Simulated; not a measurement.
Input and command of a plane-wave DFT calculation:

```yaml
crystal:
  lattice:
    - [-3.0212119839, 3.0212119839, 4.8514229674]
    - [3.0212119839, -3.0212119839, 4.8514229674]
    - [3.0212119839, 3.0212119839, -4.8514229674]
  atoms:
    - { symbol: Ge, position: [0.75, 0.25, 0.5] }
    - { symbol: Ge, position: [0.0, 0.0, 0.0] }
    - { symbol: Se, position: [0.6400250776, 0.625, 0.5150250776] }
    - { symbol: Se, position: [0.375, 0.8900250776, 0.0150250776] }
    - { symbol: Se, position: [0.875, 0.3599749224, 0.9849749224] }
    - { symbol: Se, position: [0.1099749224, 0.125, 0.4849749224] }
basis:
  ecutwfc: 420
kpoints:
  mp_grid: { grid: [6, 6, 6] }
  band_path:
    path:
      - [[0.0, 0.0, 0.0], [0.0, 0.0, 0.5], [0.25, 0.25, 0.25], [0.0, 0.5, 0.0], [0.0, 0.0, 0.0], [0.5, 0.5, -0.5], [0.34695364, 0.65304636, -0.34695364]]
      - [[-0.34695364, 0.34695364, 0.34695364], [0.0, 0.0, 0.0]]
      - [[0.0, 0.0, 0.5], [-0.19390728, 0.19390728, 0.5]]
      - [[0.5, 0.5, -0.19390728], [0.5, 0.5, -0.5]]
    npoints: 14
hamiltonian:
  xc: pbesol
scf:
  occupations: { method: gaussian, width: 0.02 }
  n_extra_bands: 15
output:
  forces: true
  stress: true
  eigenvalues: true
  populations: true
  dos: { projected: true, de: 0.02, nscf_kmesh: { grid: [9, 9, 9] } }
  bader: true
  write_density: true
  write_potential: true
  elf: true
  volumetric_format: npy
```

```bash
dft run input.yaml --threads 1 --pin off --max-ram 2560MiB --backend cpu --events-out ev --progress --plain --runs-dir out
```

Processor: AMD EPYC (Zen 3), 1 thread, on a host shared with other jobs.

Estimate time, memory and problem size.

About 5.1 min on 1 thread of AMD EPYC (Zen 3), on a shared host, peak memory 0.98 GiB. It solves 61 bands at 30 k points (the mesh reduced by the symmetry that the task leaves, which can be less than the crystal's) with about 3441 plane waves, in 7 SCF iterations.
